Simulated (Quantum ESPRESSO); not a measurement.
Crystal: NiPt.

```
Pt Ni
1.0
     2.70994    0.00000    0.00000
     0.00000    2.70994    0.00000
     0.00000    0.00000    3.57832
Pt Ni
1 1
Direct
  0.00000 0.00000 0.00000
  0.50000 0.50000 0.50000
```

The cell comes from a database or a generator and needn't be the stable form of this composition.

* Program: Quantum ESPRESSO 7.5
* Task: relaxation of cell and atoms
* Functional: PBEsol
* Potentials or basis: GBRV 1.5 PBEsol
* Cutoff: 612 eV
* Density cutoff: 4898 eV
* k mesh: 7 × 7 × 6
* Occupations: fermi-dirac, width 0.05 eV
* Spin: collinear spin, ferromagnetic start
* Starting moments: [0.0, 1.0] μB

At the start: pressure -5.9 GPa; volume 13.14 Å³/atom.

Q: Where does the relaxation end?

A: Over 29 steps the energy falls by 6.9 meV/atom and the volume is 12.83 Å³/atom (-2.4 %); space group P4/mmm (No. 123, to 0.05 Å); moment 1.05 μB per cell.

The path:
```tsv
step	energy change (eV)	largest force (eV/Å)	pressure (GPa)	volume (Å³)
1	0.0000	0.0000	-5.90	26.28
2	-0.0058	0.0000	-4.24	26.09
3	-0.0110	0.0000	-1.28	25.77
4	-0.0099	0.0000	2.23	25.42
5	-0.0102	0.0000	2.03	25.43
6	-0.0107	0.0000	1.74	25.47
7	-0.0114	0.0000	1.25	25.51
8	-0.0120	0.0000	0.69	25.56
9	-0.0126	0.0000	0.15	25.62
10	-0.0129	0.0000	-0.42	25.68
11	-0.0131	0.0000	-0.77	25.72
12	-0.0131	0.0000	-0.83	25.72
13	-0.0131	0.0000	-0.79	25.72
14	-0.0131	0.0000	-0.74	25.71
15	-0.0131	0.0000	-0.68	25.71
16	-0.0132	0.0000	-0.61	25.70
17	-0.0132	0.0000	-0.48	25.69
18	-0.0132	0.0000	-0.39	25.68
19	-0.0133	0.0000	-0.29	25.67
20	-0.0133	0.0000	-0.17	25.66
21	-0.0133	0.0000	-0.04	25.64
22	-0.0133	0.0000	0.09	25.63
23	-0.0134	0.0000	0.21	25.62
24	-0.0134	0.0000	0.31	25.61
25	-0.0134	0.0000	0.38	25.60
26	-0.0135	0.0000	0.38	25.60
27	-0.0135	0.0000	0.29	25.61
28	-0.0136	0.0000	0.19	25.63
29	-0.0137	0.0000	-0.06	25.65
```

Final structure:
```xyz
2
Lattice="2.6678 0.0000 0.0000 0.0000 2.6678 0.0000 0.0000 0.0000 3.6042" Properties=species:S:1:pos:R:3 pbc="T T T"
Pt    0.0000    0.0000    0.0000
Ni    1.3339    1.3339    1.8021
```

Caveat: the k mesh is coarse.

Timing: the PBEsol cell relaxation behind this (2 atoms in its input) took 12 min of wall time on 2 MPI ranks of Arm Neoverse V2. The host was shared with other jobs.
